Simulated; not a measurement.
**Notes on MgRh2O4**

```
CELL_PARAMETERS angstrom
0.00000 4.23768 4.23768
4.23768 0.00000 4.23768
4.23768 4.23768 0.00000
ATOMIC_POSITIONS crystal
Rh 0.62500 0.62500 0.62500
Rh 0.12500 0.62500 0.62500
Rh 0.62500 0.62500 0.12500
Rh 0.62500 0.12500 0.62500
O 0.38000 0.38000 0.38000
O 0.39000 0.87000 0.87000
O 0.38000 0.38000 0.86000
O 0.87000 0.39000 0.87000
O 0.86000 0.38000 0.38000
O 0.87000 0.87000 0.87000
O 0.38000 0.86000 0.38000
O 0.87000 0.87000 0.39000
Mg 0.00000 0.00000 0.00000
Mg 0.25000 0.25000 0.25000
```

Single point with r2SCAN, no spin polarisation. Cutoff 500 eV, PAW datasets, 5×5×5 Γ-centred k mesh, fermi-dirac filling (width 0.0578 eV).

Band edges: Within 0.7 eV of the edges, the states project mainly on Rh d (79 %) and O p (20 %) below the gap and on Rh d (60 %) and O p (28 %) above it.
Stress: The pressure is 1.1 GPa (compression positive), so with the atoms held at these fractions the cell would first expand; the forces are large, so a full relaxation may end otherwise.
Formation energy: -1.46 eV an atom against the elements' usual phases (free molecules for gases, crystals otherwise, with no correction for O₂ or N₂), so it is bound against them; other compounds may still compete. Relaxing would lower it.
Electronic structure: The gap is 1.57 eV, direct at the points sampled.
Contacts: O–Mg at 1.91 Å: least valence density 0.41 e/Å³ and ELF 0.08 there. Rh–O at 2.08 Å: least valence density 0.63 e/Å³ and ELF 0.14 there. Both are smooth PAW fields, read partly inside the augmentation spheres.

Origin: a database entry at a rescaled volume. Caveats: atoms or cell far from equilibrium.

The run behind this (14 atoms in its input) took 89 s on one thread (processor not recorded). The program was a development build.
